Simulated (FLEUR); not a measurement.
# Nb (Im-3m) in FLEUR: further runs, part 2 of 2

FLEUR MaX-R8.1 (later development tree). Earlier steps stand in the parts before.

## Step 6: Equation of state, SCAN, 19.17 Å³/atom (volume scaled by 1.04)

File inp.xml:

```xml
<?xml version="1.0" encoding="UTF-8" standalone="no"?>
<fleurInput fleurInputVersion="0.39">
   <comment>
      Nb                                                                                                  
   </comment>
   <calculationSetup>
      <cutoffs Kmax="4.1" Gmax="12.7" GmaxXC="12.7" numbands="0"/>
      <scfLoop itmax="80" minDistance="0.0001" maxIterBroyd="30" imix="Anderson" alpha="0.05" precondParam="0.0" spinf="2.0" sdNocoIR="T"/>
      <coreElectrons ctail="F" frcor="F" kcrel="0" coretail_lmax="0"/>
      <xcFunctional name="LibXC" relativisticCorrections="F">
         <LibXCName exchange="mgga_x_scan" correlation="mgga_c_scan"/>
         <AuxGGA exchange="117" correlation="130"/>
      </xcFunctional>
      <magnetism jspins="1"/>
      <soc l_soc="F" theta="0.0" phi="0.0" spav="F"/>
      <expertModes spex="0" secvar="F"/>
      <geometryOptimization l_f="F" forcealpha="1.0" forcemix="BFGS" epsdisp="0.00001" epsforce="0.00001"/>
      <ldaU l_linMix="F" mixParam="0.05" spinf="1.0"/>
   </calculationSetup>
   <cell>
      <bzIntegration valenceElectrons="13.0" mode="hist" fermiSmearingEnergy="0.00183747">
         <kPointListSelection listName="default-1"/>
         <!-- k-points included here -->
         <xi:include xmlns:xi="http://www.w3.org/2001/XInclude" href="kpts.xml"> </xi:include>
      </bzIntegration>
      <!-- symmetry operations included here -->
      <xi:include xmlns:xi="http://www.w3.org/2001/XInclude" href="sym.xml"> </xi:include>
      <bulkLattice scale="1.0131594038">
         <bravaisMatrix>
            <row-1>   -3.1444097850281700     3.1444097850281700     3.1444097850281700</row-1>
            <row-2>    3.1444097850281700    -3.1444097850281700     3.1444097850281700</row-2>
            <row-3>    3.1444097850281700     3.1444097850281700    -3.1444097850281700</row-3>
         </bravaisMatrix>
      </bulkLattice>
   </cell>
   <atomSpecies>
      <species name="Niobium (Nb)" element="Nb" atomicNumber="41">
         <mtSphere radius="2.47" gridPoints="833" logIncrement="0.015"/>
         <atomicCutoffs lmax="10" lnonsphr="10"/>
         <electronConfig flipSpins="F">
            <coreConfig>(1s1/2) (2s1/2) (2p1/2) (2p3/2) (3s1/2) (3p1/2) (3p3/2) (3d3/2) (3d5/2)</coreConfig>
            <valenceConfig>(4s1/2) (4p1/2) (4p3/2) (5s1/2) (4d3/2) (4d5/2)</valenceConfig>
            <stateOccupation state="(5s1/2)" spinUp="0.500000" spinDown="0.500000"/>
            <stateOccupation state="(4d3/2)" spinUp="0.800000" spinDown="0.800000"/>
            <stateOccupation state="(4d5/2)" spinUp="1.200000" spinDown="1.200000"/>
         </electronConfig>
         <energyParameters s="5" p="5" d="4" f="4"/>
         <lo type="SCLO" l="0" n="4" eDeriv="0"/>
         <lo type="SCLO" l="1" n="4" eDeriv="0"/>
         <lo type="SCLO" l="1" n="4" eDeriv="1"/>
         <lo type="SCLO" l="2" n="4" eDeriv="2"/>
         <lo type="SCLO" l="3" n="4" eDeriv="2"/>
      </species>
   </atomSpecies>
   <atomGroups>
      <atomGroup species="Niobium (Nb)">
         <relPos label="                   1">.0000000000 .0000000000 .0000000000</relPos>
         <force calculate="T" relaxXYZ="TTT"/>
      </atomGroup>
   </atomGroups>
   <output dos="F" band="F" slice="F">
      <checks vchk="F" cdinf="F"/>
      <bandDOS minEnergy="-.5*Htr" maxEnergy="0.5*Htr" sigma="0.015" storeEVData="T"/>
      <vacuumDOS vacdos="F" integ="F" star="F" nstars="0" locx1="0.0" locy1="0.0" locx2="0.0" locy2="0.0" nstm="0" tworkf="0.0"/>
      <unfoldingBand unfoldBand="F" supercellX="1" supercellY="1" supercellZ="1"/>
      <plotting iplot="0" polar="F">
         <plot TwoD="T" vec1="  1.0  0.0  0.0" vec2="  0.0  1.0  0.0" vec3="  0.0  0.0  1.0" zero="  0.0  0.0  0.0" file="plot"/>
      </plotting>
      <chargeDensitySlicing numkpt="0" minEigenval="0.0" maxEigenval="0.0" nnne="0" pallst="F"/>
      <specialOutput eonly="F"/>
      <moessbauerParams electricFieldGradient="T" isomerShift="T" coreHyperfine="T" valenceHyperfine="T"/>
      <magneticCircularDichroism mcd="F" energyLo="-10.0" energyUp="0.0"/>
   </output>
  <!-- We include the file relax.xml here to enable relaxations (see documentation) -->
  <xi:include xmlns:xi="http://www.w3.org/2001/XInclude" href="relax.xml"> <xi:fallback/> </xi:include>
</fleurInput>
```

Potentials or basis: all-electron, FLAPW.

On the command line:

```console
$ inpgen -f crystal.txt -profile fastHighL
$ # inp.xml edited to the form shown
$ fleur_MPI
```

It took 14 s on 1 thread of Intel Xeon 6975P-C (Granite Rapids), shared host; peak memory 0.08 GiB.

It converged, with:

| Property | Result |
| --- | --- |
| Free energy | -103974.1319 eV |
| Band gap on the k mesh | none (metal or under the smearing width) |
| Valence electrons inside the program's atomic spheres | Nb 10.83 (radii Nb 2.47 bohr) |

Caveat: the meta-GGA is that of a development version, with a GGA for the radial functions and cores and without core tails.

## Step 7: Equation of state, SCAN, 19.53 Å³/atom (volume scaled by 1.06)

inp.xml: that of step 6 with these lines changed.

```diff
@@ -27,3 +27,3 @@
       <xi:include xmlns:xi="http://www.w3.org/2001/XInclude" href="sym.xml"> </xi:include>
-      <bulkLattice scale="1.0131594038">
+      <bulkLattice scale="1.0196128224">
          <bravaisMatrix>
```

On the command line:

```console
$ inpgen -f crystal.txt -profile fastHighL
$ # inp.xml edited to the form shown
$ fleur_MPI
```

Run time: 14 s. Hardware: 1 thread of Intel Xeon 6975P-C (Granite Rapids), shared host; peak memory 0.08 GiB.

Results (log left out):

```yaml
Free_energy: -103974.1047 eV
Band_gap_on_the_k_mesh: none (metal or under the smearing width)
Valence_electrons_inside_the_program's_atomic_spheres: Nb 10.80 (radii Nb 2.47 bohr)
```

Caveat: the meta-GGA is that of a development version, with a GGA for the radial functions and cores and without core tails.

## Step 8: Equation of state, SCAN

This step only gathers the single runs of the series.

What came out:

| Item | Value |
| --- | --- |
| Equilibrium volume | 17.95 Å³/atom |
| Bulk modulus | 179 GPa |

Energy against volume, from the lowest point:
```tsv
volume (Å³/atom)	energy (meV/atom)
17.322	10.82
17.691	0.00
18.428	4.52
19.165	39.35
19.534	66.53
```

Caveat: the meta-GGA is that of a development version, with a GGA for the radial functions and cores and without core tails.

## Step 9: How close it comes

Step 8. A measured bulk modulus of Nb is 169 GPa (quoted in “Pressure effects on the electronic structure and superconductivity of (TaNb)0.67(HfZrTi)0.33 high entropy alloy”, 2019, arxiv:1910.08312); the calculated 179 GPa misses it by +5.8 %. The fit is for a static lattice scaled at fixed shape and fixed fractional positions.
